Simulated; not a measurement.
# What hybrid functionals make of Rb2PdC2

```cif
data_structure
_symmetry_space_group_name_H-M 'P-3m1'
_symmetry_Int_Tables_number 164
_cell_length_a 5.3623
_cell_length_b 5.3623
_cell_length_c 5.2806
_cell_angle_alpha 90.000
_cell_angle_beta 90.000
_cell_angle_gamma 120.000
_cell_volume 131.49
loop_
_atom_site_label
_atom_site_type_symbol
_atom_site_symmetry_multiplicity
_atom_site_Wyckoff_symbol
_atom_site_fract_x
_atom_site_fract_y
_atom_site_fract_z
_atom_site_occupancy
Rb1 Rb 2 d 0.33333 0.66667 0.27965 1
Pd1 Pd 1 a 0.00000 0.00000 0.00000 1
C1 C 2 c 0.00000 0.00000 0.37991 1
```

All runs: unnamed code, plane waves and PAW, scalar-relativistic (no spin–orbit coupling), 4×4×4 k-mesh, Gaussian smearing of 0.05 eV, no spin polarisation. Semilocal reference PBE: gap 1.58 eV, pressure 1.0 GPa. The hybrids carry no U.

Problem. How do gap and pressure depend on the exact exchange?

Solution. 
```tsv
functional	gap	pressure (GPa)	cutoff (eV)	core-seconds
HSE06-type hybrid with a screening parameter of 0.1 Å⁻¹	2.74 eV	0.1	420	90
HSE06-type hybrid with an exact-exchange fraction of 0.5	3.39 eV	-0.6	420	120
PBE0-type hybrid with an exact-exchange fraction of 0.35	3.77 eV	-0.2	420	110
PBE0-type hybrid with an exact-exchange fraction of 0.4	4.10 eV	-0.3	420	110
```

In the PBE0 form the gap grows almost linearly with the exact-exchange fraction, by 0.63 eV for each tenth. On shared hosts the hybrid runs at the reference's cutoff took roughly 20 to 26 times the core time of the semilocal one on the same mesh, with some more bands. Of 5 runs of this kind 1 is left out: 1 didn't converge.

Caveats: core times come from shared hosts and scatter; gaps are read on a coarse mesh; in at least one run the atoms feel forces of over 1 eV/Å; stress loosely converged.

The gap depends on the range of the exact exchange as well as on its fraction. The screened hybrid with a fraction of 0.5 gives 3.39 eV, less than the 3.77 eV of the unscreened form with only 0.35. Nonlocal exchange lowers occupied states relative to empty ones, and its long-range tail adds to this splitting; screening removes that part. In chemical terms, a gap is expected for formally zero-valent, d¹⁰ palladium linked by acetylide dianions, with rubidium as the counterion.

The pressure doesn't follow the gap: it is lowest, at -0.6 GPa, for the screened hybrid with the largest stated fraction, not for the run with the widest gap. This suggests that it responds mainly to short-range exchange, which probably makes the orbitals more compact and favours a shorter carbon–carbon bond. The small differences among the hybrids support no firm ranking of equilibrium volumes. Nor does the nearly linear rise of the gap single out a correct fraction; that would take the crystal's dielectric constant or a measured gap.

Hardware for the timed runs behind this: 4 threads of Arm Neoverse V1. The machines were shared, and the program was a development build.
